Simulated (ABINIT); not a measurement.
# YN (P1) in ABINIT: reference runs

Aim: a first look at YN with PBE, on the cell as given.

Everything below comes from runs of ABINIT 10.8.3 (patched build). Logs are shortened: lines on timing, memory, paths and dates and some standing lists are left out, and cuts for length are marked. The log counts tension as positive stress, the text compression.

### Step 1. Starting point

The typed cell holds 2 atoms: a = 3.745 Å, b = 3.745 Å, c = 3.745 Å, α = 60.00°, β = 60.00°, γ = 60.00°.

The cell comes from a database or a generator and needn't be the stable form of this composition.

### Step 2. Single point, PBE

run.abi reads:

```
# Pseudopotentials
pp_dirpath "./"
pseudos "Y.GGA_PBE-JTH.xml, N.GGA_PBE-JTH.xml"

# Structure
structure "poscar:POSCAR"
natom 2
chkprim 0
chksymtnons 0
tolsym 1.0e-6

# Plane-wave basis
ecut 26.0
pawecutdg 48.0
pawxcdev 0

# k points
kptopt 1
ngkpt 9 9 9
nshiftk 1
shiftk 0.0 0.0 0.0

# Exchange and correlation
ixc 11

# Bands and occupations
nband 12
occopt 3
tsmear 0.05 eV

# SCF cycle
nstep 100
tolvrs 1.0e-9

# Output
iomode 3
prtwf 0
prtden 0
prteig 0
prtebands 0
enunit 2
```

POSCAR reads:

```
YN
1.0
    0.0000000000      2.6479930000      2.6479930000
    2.6479930000      0.0000000000      2.6479930000
    2.6479930000      2.6479930000      0.0000000000
Y N
1 1
Direct
    0.9503394700      0.9692764600      0.0231773300  Y
    0.7996605300      0.7807235400      0.7268226700  N
```

Potentials or basis: JTH PAW PBE v2.0.

On the command line:

```sh
$ abinit run.abi > log 2>&1
```

run.abo:

```text
.Version 10.8.3 of ABINIT
 Symmetries : space group P1 (#  1); Bravais aP (primitive triclinic)
================================================================================
 Values of the parameters that define the memory need of the present run
     intxc =       0    ionmov =       0      iscf =      17    lmnmax =      18
     lnmax =       6     mgfft =      36  mpssoang =       3    mqgrid =    3001
     natom =       2  nloc_mem =       2    nspden =       1   nspinor =       1
    nsppol =       1      nsym =       1    n1xccc =       1    ntypat =       2
    occopt =       3   xclevel =       2
       mpw =        1604          nfft =       46656          nkpt =         365
 PAW method is used; the additional fine FFT grid is defined by:
   mgfftf=        48    nfftf =    110592
================================================================================
================================================================================

--------------------------------------------------------------------------------
------------- Echo of variables that govern the present computation ------------
--------------------------------------------------------------------------------
 -outvars: echo values of preprocessed input variables --------
            acell      1.0000000000E+00  1.0000000000E+00  1.0000000000E+00 Bohr
              amu      8.89058500E+01  1.40067400E+01
          chkprim           0
      chksymtnons           0
             ecut      2.60000000E+01 Hartree
           enunit           2
                       outvar_i_n : Printing only first  50 k-points.
              ixc          11
                       outvar_i_n : Printing only first  50 k-points.
         kptrlatt        9    0    0      0    9    0      0    0    9
          kptrlen      6.36902872E+01
            natom           2
            nband          12
            ngfft          36      36      36
          ngfftdg          48      48      48
             nkpt         365
            nstep         100
             nsym           1
           ntypat           2
                       prtocc : prtvol=0, do not print more k-points.
           occopt           3
        pawecutdg      4.80000000E+01 Hartree
         pawxcdev           0
           prtden           0
        prtebands           0
           prteig           0
            prtwf           0
            rprim      0.0000000000E+00  5.0039815533E+00  5.0039815533E+00
                       5.0039815533E+00  0.0000000000E+00  5.0039815533E+00
                       5.0039815533E+00  5.0039815533E+00  0.0000000000E+00
          spgroup           1
           tolsym      1.00000000E-06
           tolvrs      1.00000000E-09
           tsmear      1.83746611E-03 Hartree
            typat      1  2
           useylm           1
                       outvars : Printing only first  50 k-points.
           xangst      2.6280106887E+00  2.5778656718E+00  5.0831295453E+00
                       3.9919718113E+00  4.0421168282E+00  4.1848459547E+00
            xcart      4.9662204577E+00  4.8714601090E+00  9.6057227032E+00
                       7.5437334256E+00  7.6384937743E+00  7.9082127334E+00
             xred      9.5033947000E-01  9.6927646000E-01  2.3177330000E-02
                       7.9966053000E-01  7.8072354000E-01  7.2682267000E-01
            znucl       39.00000    7.00000

================================================================================

 chkinp: Checking input parameters for consistency.

================================================================================
== DATASET  1 ==================================================================

--- !DatasetInfo
iteration_state: {dtset: 1, }
dimensions: {natom: 2, nkpt: 365, mband: 12, nsppol: 1, nspinor: 1, nspden: 1, mpw: 1604, }
cutoff_energies: {ecut:  26.0, pawecutdg:  48.0, }
electrons: {nelect:   1.60000000E+01, charge:   0.00000000E+00, occopt:   3.00000000E+00, tsmear:   1.83746611E-03, }
meta: {optdriver: 0, ionmov: 0, optcell: 0, iscf: 17, paral_kgb: 0, }
...

 Exchange-correlation functional for the present dataset will be:
  GGA: Perdew-Burke-Ernzerhof functional - ixc=11
  J.P.Perdew, K.Burke, M.Ernzerhof, PRL 77, 3865 (1996)

 Real(R)+Recip(G) space primitive vectors, cartesian coordinates (Bohr,Bohr^-1):
 R(1)=  0.0000000  5.0039816  5.0039816  G(1)= -0.0999204  0.0999204  0.0999204
 R(2)=  5.0039816  0.0000000  5.0039816  G(2)=  0.0999204 -0.0999204  0.0999204
 R(3)=  5.0039816  5.0039816  0.0000000  G(3)=  0.0999204  0.0999204 -0.0999204
 Unit cell volume ucvol=  2.5059771E+02 bohr^3
 Angles (23,13,12)=  6.00000000E+01  6.00000000E+01  6.00000000E+01 degrees

 Coarse grid specifications (used for wave-functions):

 getcut: wavevector=  0.0000  0.0000  0.0000  ngfft=  36  36  36
         ecut(hartree)=     26.000   => boxcut(ratio)=   2.21626

 getcut : COMMENT -
  Note that boxcut > 2.2 ; recall that boxcut=Gcut(box)/Gcut(sphere) = 2
[... 61 lines left out ...]
comment   : Summary of ground state results
lattice_vectors:
- [  0.0000000,   5.0039816,   5.0039816, ]
- [  5.0039816,   0.0000000,   5.0039816, ]
- [  5.0039816,   5.0039816,   0.0000000, ]
lattice_lengths: [   7.07670,    7.07670,    7.07670, ]
lattice_angles: [ 60.000,  60.000,  60.000, ] # degrees, (23, 13, 12)
lattice_volume:   2.5059771E+02
convergence: {deltae: -3.695E-12, res2:  4.860E-10, residm:  2.623E-04, diffor: null, }
etotal    :  -4.88170816E+01
entropy   :   0.00000000E+00
fermie    :   2.66937969E-01
cartesian_stress_tensor: # hartree/bohr^3
- [ -4.51233301E-04,  -5.33588172E-04,  -1.99800315E-04, ]
- [ -5.33588172E-04,  -3.99359887E-04,  -1.40299617E-04, ]
- [ -1.99800315E-04,  -1.40299617E-04,  -6.30710309E-05, ]
pressure_GPa:   8.9603E+00
xred      :
- [  9.5034E-01,   9.6928E-01,   2.3177E-02,  Y]
- [  7.9966E-01,   7.8072E-01,   7.2682E-01,  N]
cartesian_forces: # hartree/bohr
- [  3.70290229E-02,   3.66641544E-02,   7.02216268E-02, ]
- [ -3.70290229E-02,  -3.66641544E-02,  -7.02216268E-02, ]
force_length_stats: {min:   8.74441858E-02, max:   8.74441858E-02, mean:   8.74441858E-02, }
...

 Integrated electronic density in atomic spheres:
 ------------------------------------------------
 Atom  Sphere_radius  Integrated_density
    1        2.22007          8.22620800
    2        1.20497          2.55845417

================================================================================

 ----iterations are completed or convergence reached----

 Mean square residual over all n,k,spin=   14.096E-08; max=  26.231E-05
 reduced coordinates (array xred) for    2 atoms
       0.950339470000      0.969276460000      0.023177330000
       0.799660530000      0.780723540000      0.726822670000
 rms dE/dt=  4.8651E-01; max dE/dt=  5.3673E-01; dE/dt below (all hartree)
    1      -0.534829435544     -0.536634269515     -0.368737537410
    2       0.534879519568      0.536726276075      0.368781062749

 cartesian coordinates (angstrom) at end:
    1      2.62801068874347     2.57786567178240     5.08312954532849
    2      3.99197181125653     4.04211682821760     4.18484595467151

 cartesian forces (hartree/bohr) at end:
    1      0.03702902292602     0.03666415442684     0.07022162679692
    2     -0.03702902292602    -0.03666415442684    -0.07022162679692
 frms,max,avg= 5.0485924E-02 7.0221627E-02  -4.269E-06 -8.008E-08 -4.924E-06 h/b

 cartesian forces (eV/Angstrom) at end:
    1      1.90410891677572     1.88534662417820     3.61094123389719
    2     -1.90410891677572    -1.88534662417820    -3.61094123389719
 frms,max,avg= 2.5960906E+00 3.6109412E+00  -2.195E-04 -4.118E-06 -2.532E-04 e/A
 length scales=  1.000000000000  1.000000000000  1.000000000000 bohr
              =  0.529177210544  0.529177210544  0.529177210544 angstroms
 Fermi (or HOMO) energy (hartree) =   0.26694   Average Vxc (hartree)=  -0.36426
 Eigenvalues (hartree) for nkpt= 365  k points:
 kpt#   1, nband= 12, wtk=  0.00137, kpt=  0.0000  0.0000  0.0000 (reduced coord)
  -1.24607   -0.51428   -0.51053   -0.50717   -0.20339    0.16693    0.17623    0.19564
   0.29745    0.42302    0.42494    0.47712
      occupation numbers for kpt#   1
   2.00000    2.00000    2.00000    2.00000    2.00000    2.00000    2.00000    2.00000
   0.00000    0.00000    0.00000    0.00000
 prteigrs : prtvol=0 or 1, do not print more k-points.

 Fermi (or HOMO) energy (eV) =   7.26375   Average Vxc (eV)=  -9.91191
 Eigenvalues (   eV  ) for nkpt= 365  k points:
 kpt#   1, nband= 12, wtk=  0.00137, kpt=  0.0000  0.0000  0.0000 (reduced coord)
 -33.90717  -13.99422  -13.89227  -13.80082   -5.53442    4.54232    4.79540    5.32373
   8.09402   11.51106   11.56319   12.98321
 prteigrs : prtvol=0 or 1, do not print more k-points.

--- !EnergyTerms
iteration_state     : {dtset: 1, }
comment             : Components of total free energy in Hartree
kinetic             :  1.68742450888413E+01
hartree             :  1.00916447786749E+01
xc                  : -1.07491181975607E+01
Ewald energy        : -3.75054913152437E+01
psp_core            :  1.16051856322974E+00
local_psp           : -4.00060865006287E+01
PAW spherical_terms :  1.13172038961264E+01
internal            : -4.88170836865608E+01
'-kT*entropy'       : -7.14139029116399E-11
total_energy        : -4.88170836866322E+01
total_energy_eV     : -1.32838051959933E+03
...

--- !EnergyTermsDC
iteration_state     : {dtset: 1, }
comment             : '"Double-counting" decomposition of free energy'
band_energy         : -4.82594929647688E+00
Ewald energy        : -3.75054913152437E+01
psp_core            :  1.16051856322974E+00
xc_dc               : -1.00475312788402E+01
PAW spherical_terms :  2.40137169196758E+00
internal            : -4.88170816353634E+01
'-kT*entropy'       : -7.14139029116399E-11
total_energy_dc     : -4.88170816354348E+01
total_energy_dc_eV  : -1.32838046378340E+03
...

--- !EnergyTermsWithPAWCore
iteration_state     : {dtset: 1, }
comment             : 'Components of total free energy, including PAW core contributions'
Total energy        : -3.44019683164303E+03
Total energy DC     : -3.44019682959184E+03
Total energy (eV)   : -9.36125247480386E+04
Total energy DC (eV): -9.36125246922227E+04
...

 Cartesian components of stress tensor (hartree/bohr^3)
  sigma(1 1)= -4.51233301E-04  sigma(3 2)= -1.40299617E-04
  sigma(2 2)= -3.99359887E-04  sigma(3 1)= -1.99800315E-04
  sigma(3 3)= -6.30710309E-05  sigma(2 1)= -5.33588172E-04

-Cartesian components of stress tensor (GPa)         [Pressure=  8.9603E+00 GPa]
- sigma(1 1)= -1.32757421E+01  sigma(3 2)= -4.12775723E+00
- sigma(2 2)= -1.17495735E+01  sigma(3 1)= -5.87832823E+00
- sigma(3 3)= -1.85561380E+00  sigma(2 1)= -1.56987060E+01

== END DATASET(S) ==============================================================
================================================================================

 -outvars: echo values of variables after computation  --------
            acell      1.0000000000E+00  1.0000000000E+00  1.0000000000E+00 Bohr
           etotal     -4.8817081635E+01
            fcart      3.7029022926E-02  3.6664154427E-02  7.0221626797E-02
                      -3.7029022926E-02 -3.6664154427E-02 -7.0221626797E-02
            rprim      0.0000000000E+00  5.0039815533E+00  5.0039815533E+00
                       5.0039815533E+00  0.0000000000E+00  5.0039815533E+00
                       5.0039815533E+00  5.0039815533E+00  0.0000000000E+00
           strten     -4.5123330090E-04 -3.9935988701E-04 -6.3071030945E-05
                      -1.4029961665E-04 -1.9980031539E-04 -5.3358817195E-04
           xangst      2.6280106887E+00  2.5778656718E+00  5.0831295453E+00
                       3.9919718113E+00  4.0421168282E+00  4.1848459547E+00
             xred      9.5033947000E-01  9.6927646000E-01  2.3177330000E-02
                       7.9966053000E-01  7.8072354000E-01  7.2682267000E-01
 Calculation completed.
```

It took 4.7 min on 1 thread of Arm Neoverse V1, shared host; peak memory 0.37 GiB.

What came out:

```
Free energy                                           : -1328.3805 eV
Pressure                                              : 9.0 GPa
Largest force                                         : 4.497 eV/Å
Band gap on the k mesh                                : 1.73 eV, indirect (least direct gap 1.80 eV)
Valence electrons inside the program's atomic spheres : Y 8.23; N 2.56
```

Forces on the atoms (eV/Å):
```
Y    1.904  1.885  3.611
N   -1.904 -1.885 -3.611
```

Caveat: an odd mesh through Γ misses points on the zone boundary, where band edges often lie; forces of over 1 eV/Å show positions far from the minimum, so gaps and moduli don't describe the material at rest.
